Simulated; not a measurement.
Bulk crystal (HfSi) after relaxation:

```cif
data_structure
_symmetry_space_group_name_H-M 'Pnma'
_symmetry_Int_Tables_number 62
_cell_length_a 6.8967
_cell_length_b 3.7949
_cell_length_c 5.2481
_cell_angle_alpha 90.000
_cell_angle_beta 90.000
_cell_angle_gamma 90.000
_cell_volume 137.35
loop_
_atom_site_label
_atom_site_type_symbol
_atom_site_symmetry_multiplicity
_atom_site_Wyckoff_symbol
_atom_site_fract_x
_atom_site_fract_y
_atom_site_fract_z
_atom_site_occupancy
Hf1 Hf 4 c 0.67572 0.25000 0.37356 1
Si1 Si 4 c 0.54312 0.25000 0.85989 1
```

Miller indices refer to the conventional cell of Pnma (No. 62), a = 6.897 Å, b = 3.795 Å, c = 5.248 Å, α = 90.00°, β = 90.00°, γ = 90.00°.

Consider the (001) slab of 12 planes, 14.4 Å thick with 15 Å of vacuum as cut; outer planes HfSi (top) and HfSi (bottom), all atoms relaxed.

These are results of DFT PBE, scalar-relativistic, plane waves, PAW, not measurements. Settings: cutoff 420 eV, Γ-centred mesh 9×5×1 on the computed 24-atom cell, Gaussian smearing of 0.10 eV; no spin polarisation. The cell repeats along c with a dipole correction in the vacuum.

**Question.** Predict the surface energy (mean of both faces).

**Answer.** 1.87 J/m².

**Question.** Predict the work function.

**Answer.** 3.78 eV.

**Question.** The top two planes lie 1.225 Å apart in the bulk. How does relaxation change this?

**Answer.** The spacing becomes 1.093 Å (-10.8 %), and the top plane rumples by 0.135 Å.

Spin-orbit coupling is left out, which matters for the bands of heavy elements.

Wall times, where recorded: PBE single point (2 runs, 8 to 24 atoms), 10 s to 2.2 min each on 4 threads of Intel Xeon Platinum 8488C (Sapphire Rapids); PBE cell relaxation (8 atoms), 2.5 min on 8 threads of AMD EPYC (Zen 3); PBE relaxation (24 atoms), 11 min on 4 threads of Intel Xeon Platinum 8488C (Sapphire Rapids). This isn't a like-for-like benchmark. The hosts were shared, and the program was a development build.
